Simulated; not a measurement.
## Straining NbRu

These are results of DFT PBEsol, scalar-relativistic, plane waves, PAW, not measurements. Settings: 420 eV cutoff, 18×18×16 k-mesh, Gaussian smearing of 0.10 eV, no spin polarisation.

Reference structure (relaxed):

```
Nb Ru
1.0
     3.02548    0.00000    0.00000
     0.00000    3.02548    0.00000
     0.00000    0.00000    3.38216
Nb Ru
1 1
Direct
  0.00000 0.00000 0.00000
  0.50000 0.50000 0.50000
```

Deformation: biaxial strain in the a-b plane, with the length and tilt of c and the atoms relaxed, all within the symmetry that the strain leaves. Energies are extrapolated to zero smearing. On this cell's mesh the reference holds a stress of up to 0.34 GPa.

| strain (%) | ΔE (meV/atom) | a (Å) | b (Å) | c (Å) |
| --- | --- | --- | --- | --- |
| -3.0 | 25.8 | 2.935 | 2.935 | 3.515 |
| -2.0 | 11.6 | 2.965 | 2.965 | 3.470 |
| -1.0 | 3.4 | 2.995 | 2.995 | 3.423 |
| +0.0 | 0.0 | 3.025 | 3.025 | 3.382 |
| +1.0 | 2.1 | 3.056 | 3.056 | 3.338 |
| +2.0 | 10.1 | 3.086 | 3.086 | 3.295 |
| +3.0 | 21.4 | 3.116 | 3.116 | 3.232 |

Problem. What stiffness (1/V) d²E/dε² at zero strain does a cubic fit over all points give?

Solution. A cubic fit gives (1/V) d²E/dε² = 540 GPa at zero strain (twice the biaxial modulus).

Problem. How does the free axis c answer a small strain?

Solution. Between the innermost points its strain is -1.26 times the applied one.

Wall times with 2 atoms in the input, where recorded: PBEsol single point, 16 s; PBEsol cell relaxation (6 runs), 64 to 91 s each. They ran on one thread of Arm Neoverse V2. Launch command: `dft run input.yaml --threads 1 --pin off --max-ram 2560MiB --backend cpu --events-out ev --progress --plain --runs-dir out`. Each time covers all that its run computed. The hosts were shared, so the times are rough. The program was a development build.
